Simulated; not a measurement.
Input and command of a calculation (plane waves; scalar-relativistic PAW potentials unless the input names others):

```yaml
crystal:
  lattice:
    - [3.2634776498, 0.0, 0.0]
    - [0.0, 3.2634776498, 0.0]
    - [0.0, 0.0, 2.5455125668]
  atoms:
    - { symbol: Al, position: [0.0, 0.0, 0.0] }
    - { symbol: Ru, position: [0.5, 0.5, 0.5] }
basis:
  ecutwfc: 420
kpoints:
  mp_grid: { grid: [22, 22, 22] }
hamiltonian:
  xc: pbe
  hubbard: { sites: [{ species: Al, l: f, u_eff: 30.0 }] }
scf:
  occupations: { method: gaussian, width: 0.15 }
  max_iter: 60
output:
  forces: true
  eigenvalues: true
  stress: true
```

```bash
dft run input.yaml --threads 1 --pin off --max-ram 2560MiB --backend cpu --events-out ev --progress --plain --runs-dir out
```

Task: Will this input run?

Result: The program refuses it, because of a U on a shell that isn't there (hamiltonian.hubbard: not typed → {"sites": [{"species": "Al", "l": "f", "u_eff": 30.0}]}). Without that key it is accepted.

Abridged log:
```
Error: inconsistent input (hamiltonian.hubbard.sites[].l, hamiltonian.hubbard.sites[].shell): the file of Al doesn't list 4f, and it can't be added: PBE doesn't bind the shell 4f of the free atom, whose level lies at +1.02 eV. Type an atom or ion with it (hamiltonian.pseudopotentials.projection_atoms), take another file or name another shell
```